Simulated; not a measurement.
# Elastic constants of Li₃Sb (Fm-3m), step by step

```
Li Sb
1.0
     0.00000    3.24434    3.24434
     3.24434    0.00000    3.24434
     3.24434    3.24434    0.00000
Li Sb
3 1
Direct
  0.25000 0.25000 0.25000
  0.75000 0.75000 0.75000
  0.50000 0.50000 0.50000
  0.00000 0.00000 0.00000
```

Level of theory, where no other is named: PBEsol, all-electron LAPW, scalar-relativistic. k mesh 6×6×6, strains of ±0.008, fixed occupations, basis error target 1 meV/atom. The cell was relaxed by PAW under this functional.

The cell is cubic and carries a residual pressure of -0.02 GPa at this level. Each strain component that symmetry leaves independent is applied at ±0.008, the ions relax wherever a strain frees them, and the stress (tension positive, GPa) is read. Shears are engineering strains, γ = 2ε.

| strain | size | σxx | σyy | σzz | σyz | σxz | σxy |
| --- | --- | --- | --- | --- | --- | --- | --- |
| xx | -0.008 | -0.3807 | -0.1962 | -0.1962 | 0.0000 | 0.0000 | 0.0000 |
| xx | +0.008 | 0.3965 | 0.2247 | 0.2247 | 0.0000 | 0.0000 | 0.0000 |
| yz | -0.008 | 0.0159 | 0.0152 | 0.0152 | -0.4032 | 0.0000 | 0.0000 |
| yz | +0.008 | 0.0159 | 0.0152 | 0.0152 | 0.4032 | 0.0000 | 0.0000 |

A central difference gives one constant, for example C11 ≈ (0.3965 − (-0.3807))/(0.016) = 48.6 GPa; the program then imposes the crystal's symmetry on the whole matrix.

(1) What are the independent elastic constants?

(2) Do they meet the Born conditions?

(3) What moduli does a random aggregate of grains have?

(4) With the density of 3.467 g/cm³, how fast does sound travel, and what Debye temperature follows?

(5) How far do the constants move if PAW replaces LAPW in the same cell?

(6) How do the constants change if the ions are clamped to the homogeneous strain?

Answers

(1) C11 = 48.6, C12 = 26.3, C44 = 50.4 GPa.

(2) C11 − C12 = 22.3, C11 + 2C12 = 101.2 and C44 = 50.4 GPa must all be positive, so the crystal is elastically stable; that says nothing yet of its phonons.

(3) B = (C11 + 2C12)/3 = 33.7 GPa. G_V = (C11 − C12 + 3C44)/5 = 34.7 and G_R = 5(C11 − C12)C44/(4C44 + 3(C11 − C12)) = 20.9, so G_H = 27.8 GPa. Then E = 9BG/(3B + G) = 65.4 GPa, ν = (3B − 2G)/(6B + 2G) = 0.177 and B/G = 1.21, on the brittle side of Pugh's 1.75 (a rule of thumb, made for metals; it doesn't predict ductility here).

(4) 

| direction | slow (m/s) | middle (m/s) | fast (m/s) |
| --- | --- | --- | --- |
| [100] | 3743 | 3813 | 3813 |
| [110] | 1792 | 3813 | 5034 |
| [111] | 2643 | 2643 | 5396 |

The mean of v⁻³ over directions and branches gives v_m = 2957 m/s and θ_D = (ħ/k_B) v_m (6π²n)^(1/3) = 342 K, n being atoms per volume. Young's modulus spans 30 to 101 GPa over directions, and the universal anisotropy index is 3.30.

(5) 

| constant | LAPW (GPa) | PAW (GPa) | difference |
| --- | --- | --- | --- |
| C11 | 48.6 | 48.5 | -0.1 |
| C12 | 26.3 | 26.3 | 0.0 |
| C44 | 50.4 | 50.3 | -0.1 |

(6) None moves by more than 0.3 GPa.

Caveats: the frozen-core PAW files of the compared runs were fitted under PBE, their cores solved anew for this functional.

Run times: 3 timed runs behind this (PBEsol elastic-constant; inputs of 4 atoms) took 4.2 to 11 s of wall time each, on 2 threads of AMD EPYC 9R45 (Zen 5). Launch command: `dft run input.yaml --threads 2 --pin off --max-ram 5120MiB --backend cpu --events-out ev --progress --plain --runs-dir out`. The hosts were shared with other jobs. The program was a development build.
